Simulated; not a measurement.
Crystal: LaTiO3.

```xyz
5
Lattice="3.9200 0.0000 0.0000 0.0000 3.9200 0.0000 0.0000 0.0000 3.9200" Properties=species:S:1:pos:R:3 pbc="T T T"
La    0.0000    0.0000    0.0000
Ti    1.9600    1.9600    1.9600
O     1.9600    0.0000    1.9600
O     0.0000    1.9600    1.9600
O     1.9600    1.9600    0.0000
```

Measurements of this composition are mostly on another form, of space group No. 62.

```yaml
Program: an electronic-structure code
Task: single point
Functional: PBE
Potentials_or_basis: built-in PAW
Cutoff: "420 eV (not typed: the program's choice for these potentials)"
k_mesh: 7 × 7 × 7
Occupations: fermi-dirac, width 0.05 eV
Spin: no spin polarisation
```

On this cell: pressure 5.0 GPa; largest force zero by symmetry; band gap on the k mesh none (metal or under the smearing width).

The same run follows on a disturbed copy (atoms moved at random, drawn with an rms of 0.05 Å):

```xyz
5
Lattice="3.9200 0.0000 0.0000 0.0000 3.9200 0.0000 0.0000 0.0000 3.9200" Properties=species:S:1:pos:R:3 pbc="T T T"
La    0.0350   -0.0038    0.0141
Ti    1.9139    1.9138    1.9268
O     1.9107   -0.0441    1.9597
O    -0.0037    2.0013    1.9523
O     1.9221    1.9720    0.0267
```

Problem. What does the disturbed cell give?

Solution. The energy (extrapolated to zero smearing) moves by +17.0 meV/atom; pressure 5.7 GPa; largest force 1.362 eV/Å; band gap on the k mesh none (metal or under the smearing width).

Forces in eV/Å, atoms in the order of the input:
```
La  -0.117 -0.190 -0.087
Ti   0.743  0.503  1.025
O    0.095  0.492  0.003
O   -0.768 -0.461  0.032
O    0.047 -0.344 -0.973
```

Stress tensor (GPa, compression positive):
```
 5.77  0.04  0.02
 0.04  5.22 -0.03
 0.02 -0.03  6.02
```

Caveats: an odd number of electrons without spin polarisation forces a metal; a magnetic or distorted state may lie lower; semilocal functionals often make such compounds metallic where correlation or magnetic order opens a gap, which also shifts bond lengths.

Of two timed runs behind this (PBE single point; inputs of 5 atoms), the shorter needed 1.3 s of wall time and the longer 15 s, on 2 threads of Intel Xeon at 2.7 GHz. Launch command: `dft run input.yaml --threads 2 --pin off --max-ram 5120MiB --backend cpu --events-out ev --progress --plain --runs-dir out`. The hosts were shared, and the program was a development build.
